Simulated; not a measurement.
TiNi: single point with PBE

Crystal: TiNi.

```
Ni Ti
1.0
     2.98807    0.00000    0.00000
     0.00000    2.98807    0.00000
     0.00000    0.00000    2.98807
Ni Ti
1 1
Direct
  0.00000 0.00000 0.00000
  0.50000 0.50000 0.50000
```

The cell comes from a database or a generator and needn't be the stable form of this composition.

- Program: an electronic-structure code
- Task: single point
- Functional: PBE
- Potentials or basis: all-electron LAPW, scalar-relativistic
- Cutoff: 280 eV (chosen from the basis error)
- Basis error allowed: 0.001 eV/atom
- k mesh: 9 × 9 × 9
- Occupations: gaussian, width 0.024 eV
- Spin: collinear spin, ferromagnetic start
- Starting moments: [1.0, 1.0] μB

* Pressure: 3.8 GPa
* Band gap on the k mesh: none (metal or under the smearing width)
* Net moment: 0.35 μB per cell
* Absolute moment: 0.35 μB per cell
* Site moments: Ni +0.16; Ti +0.16 μB

Levels at points of the mesh, in eV from the Fermi level:
Spin up:
| k point | band 12 | band 13 | band 14 | band 15 | band 16 | band 17 | band 18 | band 19 |
| --- | --- | --- | --- | --- | --- | --- | --- | --- |
| (0.00, 0.00, 0.00) | -2.05 | -2.05 | -2.05 | 0.35 | 0.35 | 2.53 | 2.53 | 2.53 |
Spin down:
```csv
k point,band 11,band 12,band 13,band 14,band 15,band 16,band 17,band 18
"(0.00, 0.00, 0.00)",-3.84,-1.96,-1.96,-1.96,0.54,0.54,2.67,2.67
```

It took 12 s on 2 threads of Arm Neoverse V1 (shared host), peak memory 0.42 GiB.
